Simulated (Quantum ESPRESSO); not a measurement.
# LaS under changes of volume

One of the cells (25.077 Å³/atom); the others are scaled copies at fixed shape and fractional positions:

```
CELL_PARAMETERS angstrom
0.00000 2.92700 2.92700
2.92700 0.00000 2.92700
2.92700 2.92700 0.00000
ATOMIC_POSITIONS crystal
La 0.00000 0.00000 0.00000
S 0.50000 0.50000 0.50000
```

```yaml
Program: Quantum ESPRESSO 7.5
Functional: rev-vdW-DF2
Potentials_or_basis: PseudoDojo 0.4.1 SR PBE standard
Cutoff: 1497 eV
Density_cutoff: 5987 eV
k_mesh: 8 × 8 × 8
Occupations: fermi-dirac, width 0.05 eV
Spin: no spin polarisation
```

```csv
volume (Å³/atom),energy over the lowest point (meV/atom),pressure (GPa)
23.572,25.97,5.9
24.074,10.94,3.7
24.575,2.51,1.7
25.077,0.00,-0.1
25.578,?,?
26.080,10.33,-3.1
26.581,22.12,-4.4
```

**Question.** What does the run at 25.578 Å³/atom give?

**Answer.** Energy over the lowest point 2.79 meV/atom; pressure -1.7 GPa.

Worked out: A Birch-Murnaghan fit of order 3 (a polynomial in V^(-2/3)) to the other rows has its minimum at 25.06 Å³/atom with B0 = V·E''(V) = 85 GPa and B' = 4.4. It gives 2.78 meV/atom at 25.578 Å³/atom, against the run's 2.79, and -dE/dV = -1.7 GPa, against -1.7.

Energies are extrapolated to zero smearing.

Caveats: the potentials were made for another functional, which shifts forces and pressure.

Timing: 7 timed runs behind this (rev-vdW-DF2 single point; inputs of 2 atoms) needed 2 to 2.4 min of wall time each (median 2.1 min), on one thread of Intel Xeon Platinum 8375C (Ice Lake). Launch command: `OMP_NUM_THREADS=1 pw.x -in pw.in > pw.out`. The hosts were shared, so the times are rough.
